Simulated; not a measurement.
Consider a check of PAW against all-electron LAPW of GaBi, space group F-43m (unnamed code's Python interface).

Script `run_paw_lapw.py`:
```python
# -*- coding: utf-8 -*-
'''Checking the PAW result for GaBi with LAPW.'''

import dft
import numpy as np

KMESH = (6, 6, 6)
FILLING = 'fermi_dirac'
SMEARING_WIDTH = 0.15
TOLERANCE = 1e-07
FUNCTIONAL = 'pbesol'


def count_gap(report):
    # lowest empty less highest filled band, counting bands; zero where they overlap
    return max(report.get('gap_by_band_count_ev') or 0.0, 0.0)


def main():
    structure = (
        dft.Lattice.of((0.0, 3.182664, 3.182664), (3.182664, 0.0, 3.182664), (3.182664, 3.182664, 0.0))
        .atom('Ga', (0.25, 0.25, 0.25))
        .atom('Bi', (0.0, 0.0, 0.0))
    )

    model = (
        structure.calculation()
        .kpoints(*KMESH)
        .occupations(FILLING, width=SMEARING_WIDTH)
        .scf(tolerance=TOLERANCE)
        .functional(FUNCTIONAL)
        .stress()
        .forces()
        .band_table()
    )
    variants = {
        'PAW': model.pseudopotentials('paw'),
        'LAPW': model.pseudopotentials('all_electron', lapw=True),
    }
    # totals differ by the cores that each treatment holds, so compare what does not depend on them
    rows = []
    for label, variant in variants.items():
        data = variant.run().report
        levels = np.array(data['eigenvalues_ev'][0]) - data['fermi_energy_ev']
        print(label, 'levels at the first k-point near E_F:', np.round(levels[np.abs(levels) < 5], 3))
        rows.append((label, data['n_electrons'], np.trace(data['stress_gpa']) / 3, count_gap(data)))
    for row in rows:
        print('; '.join(f'{name} = {round(v, 4) if isinstance(v, float) else v}' for name, v in zip(['treatment', 'electrons in bands', 'P GPa', 'gap by band count eV'], row)))


if __name__ == '__main__':
    main()
```

How well do the two treatments of the cores agree on the pressure?

PAW gives -0.362 GPa and LAPW -0.349 GPa, 0.012 GPa apart. They took 1.7 and 14.3 s of processor time.

What the script printed:

```console
$ python run_paw_lapw.py
DeckWarning: basis.ecutwfc = 420 eV, auto-derived from the records' recommended cutoffs: set by Ga (normal level)
DeckWarning: output.stress: scf.convergence.dr2_threshold = 1e-7 eV (the SCF's general default) is looser than the 2e-10 eV advised for a printed stress (1e-10 eV for each atom of the cell: 2). What an SCF threshold leaves in a stress goes as its square root, and in the free energy as the threshold itself, and one threshold admits the most on a small cell: of the crystals measured, under no hybrid functional and no lock of the moments, on runs that ended without the residual-converged pass, on [...]
PAW levels at the first k-point near E_F: [-1.682  0.234  0.234  0.234  2.897  2.897  2.897]
LAPW levels at the first k-point near E_F: [-1.681  0.234  0.234  0.234  2.898  2.898  2.898]
treatment = PAW; electrons in bands = 28.0; P GPa = -0.3616; gap by band count eV = 0.0
treatment = LAPW; electrons in bands = 68.0; P GPa = -0.3492; gap by band count eV = 0.0
```
(Warnings from the package without file and line, shortened.)

What to keep in mind:
- The computed bands are complete only to about 2.9 eV above the Fermi level.
- The mesh is modest for a metal, so energies can be off by several to tens of meV an atom and pressures by half a GPa or more; differences at equal mesh fare better.
- The smearing is wide enough that free energy and stress hold a thermal part of the electrons.
- A gap by band count of zero or less means overlapping bands, a metal.
- This cell is a computed structure, which may not be the phase found in nature.
- Levels are Kohn-Sham eigenvalues on this mesh, without spin-orbit coupling.
- Pressure is positive in compression; the treatments may keep other shells as core, so totals and counts of electrons can differ.
- It ran for 17 s on 1 thread of Intel(R) Xeon(R) Platinum 8375C CPU @ 2.90GHz (Ice Lake), on a shared host, peak memory 0.51 GiB.

(A comment or docstring line of the script was reworded after the run, the code is as it ran; lines on the test bed's own set-up are left out of the output.)
